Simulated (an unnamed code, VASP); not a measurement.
**CdO2: VASP beside the unnamed code**

```
Cd O
1.0
     3.49925    0.00000    0.00000
    -1.74963    3.03044    0.00000
     0.00000    0.00000    4.17555
Cd O
1 2
Direct
  0.00000 0.00000 0.00000
  0.33333 0.66667 0.24422
  0.66667 0.33333 0.75578
```

Change from the starting cell: volume scaled by 1.02.

Alike in both runs: task single point; functional PBE; k mesh 9 × 9 × 7; occupations fermi-dirac, width 0.05 eV; no spin polarisation.

|  | VASP | unnamed code |
| --- | --- | --- |
| version | VASP 6.6.1 | unnamed code |
| potentials or method | VASP PAW PBE potentials, release 64 (Cd, O) | unnamed-code PAW |
| plane-wave cutoff (eV) | 520 | 420 |
| valence electrons in the cell | 24 | 32 |

VASP gave:

```
gap on the k mesh at the Fermi level (eV)       : none
pressure (GPa)                                  : -5.5
largest component of the traceless stress (GPa) : 0.00
rms of the force components (eV/Å)              : 0.039
```

Task: Which values does the unnamed code return?

Result: gap on the k mesh at the Fermi level (eV): none; pressure (GPa): -6.7; largest component of the traceless stress (GPa): 0.61; rms of the force components (eV/Å): 0.088.

Atom by atom the forces differ by 0.049 eV/Å (rms over components). A gap of «none» marks a metal or a gap that the smearing closes. With one functional, cell and mesh, what is left measures potentials, basis and numerics. The two sets of potentials don't hold the same shells in valence.

Caveats: the pressure holds a Pulay correction of +0.6 GPa for the finite cutoff (unnamed code).

Cost of the runs:

- unnamed code: 2.4 s of wall time on 2 threads of an Arm Neoverse V1, started by `dft run input.yaml --threads 2 --pin off --max-ram 5120MiB --backend cpu --events-out ev --progress --plain --runs-dir out`.

Each time is that of a single run on a host shared with other jobs, which can slow it. A run may also have computed things that aren't shown. The unnamed code was a development build. These times show the scale of the cost.
